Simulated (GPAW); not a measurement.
A run of GPAW 26.7.0:

Contents of run.py:

```python
from ase.eos import EquationOfState
from ase.io import Trajectory
from ase.spacegroup import crystal
from ase.units import GPa
from gpaw import GPAW, PW

# Ta 4a
# C 4b
atoms = crystal(['Ta', 'C'],
                basis=[[0.0, 0.0, 0.0],
                       [0.5, 0.0, 0.0]],
                spacegroup=225, setting=1,  # Fm-3m
                cellpar=[4.446, 4.446, 4.446, 90.0, 90.0, 90.0],
                primitive_cell=True)

traj = Trajectory('eos.traj', 'w')
volumes, energies = [], []
for x in [0.94, 0.96, 0.98, 1.0, 1.02, 1.04, 1.06]:
    a = atoms.copy()
    a.set_cell(atoms.cell * x**(1 / 3), scale_atoms=True)
    calc = GPAW(mode=PW(800),
                xc={'name': 'optPBE-vdW', 'backend': 'libvdwxc'},
                kpts={'size': (8, 8, 8), 'gamma': True},
                occupations={'name': 'fermi-dirac', 'width': 0.05},
                nbands=19,
                convergence={'density': 1e-05, 'energy': 1e-05},
                maxiter=150,
                txt=f'eos-{x:.2f}.txt')
    a.calc = calc
    energies.append(a.get_potential_energy(force_consistent=True))
    volumes.append(a.get_volume())
    calc.write(f'eos-{x:.2f}.gpw')
    traj.write(a)
    print(f'{x:.2f} {volumes[-1]:10.4f} A^3 {energies[-1]:14.6f} eV', flush=True)

v0, e0, B = EquationOfState(volumes, energies, eos='birchmurnaghan').fit()
print(f'V0 = {v0:.4f} A^3, E0 = {e0:.6f} eV, B0 = {B / GPa:.2f} GPa')
```

Potentials or basis: GPAW PAW data sets (gpaw-data 1.2.1), pw.

The run is started by

```console
$ OMP_NUM_THREADS=1 python run.py
```

Hardware: 1 thread of Arm Neoverse V2, with other jobs on the host.

**Question.** Estimate the wall time of this run.

**Answer.** Run time: 97 s on 1 thread of Arm Neoverse V2 (shared host), peak memory 0.27 GiB. Counts: scf iterations 63, plane waves 1072, bands 19, k points 29.
